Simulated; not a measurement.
Predict the output of the script below (Python API).

Input file `inag_inag.vasp`:
```text
InAg
1.0
   3.46478866    0.00000000    0.00000000
   0.00000000    3.46478866    0.00000000
   0.00000000    0.00000000    3.46478866
In Ag
1 1
Direct
   0.50000000    0.50000000    0.50000000
   0.00000000    0.00000000    0.00000000
```

Input file `inag_in_cell.cif`:
```cif
data_In
_cell_length_a 3.376906
_cell_length_b 3.376906
_cell_length_c 3.376906
_cell_angle_alpha 122.45293
_cell_angle_beta 122.45293
_cell_angle_gamma 85.80144
_symmetry_space_group_name_H-M 'P 1'
_symmetry_Int_Tables_number 1
loop_
_symmetry_equiv_pos_as_xyz
'x, y, z'
loop_
_atom_site_label
_atom_site_type_symbol
_atom_site_fract_x
_atom_site_fract_y
_atom_site_fract_z
In1 In    0.000000    0.000000    0.000000
```

The script reads `inag_ag.xyz`:
```text
1
Lattice="0.0 2.04275 2.04275 2.04275 0.0 2.04275 2.04275 2.04275 0.0" Properties=species:S:1:pos:R:3 pbc="T T T"
Ag    0.00000000    0.00000000    0.00000000
```

Script `inag_formation.py`:
```python
'''Is InAg bound against its elements, after relaxing cells and atoms.'''

from collections import Counter
import warnings

import dft
from ase.io import read
import numpy as np

XC = 'PBEsol'
ECUT = 500
KSPACING = 0.15
SMEARING = 'fermi_dirac'
WIDTH_EV = 0.1


def solve(name, crystal):
    calc = (
        crystal.calculation()
        .functional(XC)
        .basis(ECUT)  # plane waves up to this kinetic energy
        .kpoints(spacing=KSPACING)  # the mesh must be finer for metals
        .occupations(SMEARING, width=WIDTH_EV)
        .stress()  # GPa
    )
    calc = calc.relax(force_tolerance=0.01, max_steps=40, cell=True)
    return calc.run(threads=1)


def counts(outcome):
    return Counter(site.symbol for site in outcome.lattice.sites)

def formation_energy(outcome, mu):
    n = counts(outcome)
    return (outcome.report['energy_sigma0_ev'] - sum(k * mu[element] for element, k in n.items())) / sum(n.values())


def volume_per_atom(outcome):
    return abs(np.linalg.det(outcome.lattice.cell_ang)) / len(outcome.lattice.sites)


def main() -> None:
    warnings.simplefilter('ignore', dft.DeckWarning)

    phases = {}
    atoms = read('inag_inag.vasp', format='vasp')
    inag = dft.Crystal.from_ase(atoms)
    phases['InAg'] = inag
    atoms = read('inag_in_cell.cif')
    in_cell = dft.Crystal.from_ase(atoms)
    phases['In'] = in_cell
    ag = dft.Crystal.from_extxyz('inag_ag.xyz')
    phases['Ag'] = ag

    done = {name: solve(name, crystal) for name, crystal in phases.items()}

    # energy of one atom in its reference phase
    references = {'In': 'In', 'Ag': 'Ag'}
    mu = {element: done[name].report['energy_sigma0_ev'] / len(done[name].lattice.sites) for element, name in references.items()}

    target = done['InAg']
    heat = formation_energy(target, mu)
    for element, value in mu.items():
        print(f'mu({element}) = {value:.4f} eV from {references[element]}, {volume_per_atom(done[references[element]]):.2f} A^3/atom')
    print(f'formation energy of InAg: {heat:.4f} eV/atom = {96.4853 * heat:.1f} kJ/mol of atoms')


if __name__ == '__main__':
    main()
```

```console
$ python inag_formation.py
mu(In) = -5525.4088 eV from In, 25.58 A^3/atom
mu(Ag) = -7522.2509 eV from Ag, 16.66 A^3/atom
formation energy of InAg: 0.0367 eV/atom = 3.5 kJ/mol of atoms
```

The formation energy is +0.037 eV an atom (+3.5 kJ per mole of atoms), so InAg lies above the reference phases, by an amount within the functional's error.

What to keep in mind:
- Total energies depend on the potentials; only differences at equal settings carry meaning.
- The cells come from databases of deposited and of computed structures, and not all need be stable phases.
- The compound is the structure given, not necessarily its lowest; energies are at zero temperature, with no correction for gases. A semilocal functional's error on such energies is often 0.05 to 0.1 eV an atom, and 0.1 to 0.3 eV against gases such as O2 or F2.
- Wall time of the script: 68 s on 1 thread of Arm Neoverse V1, with other jobs on the host, peak memory 0.68 GiB.
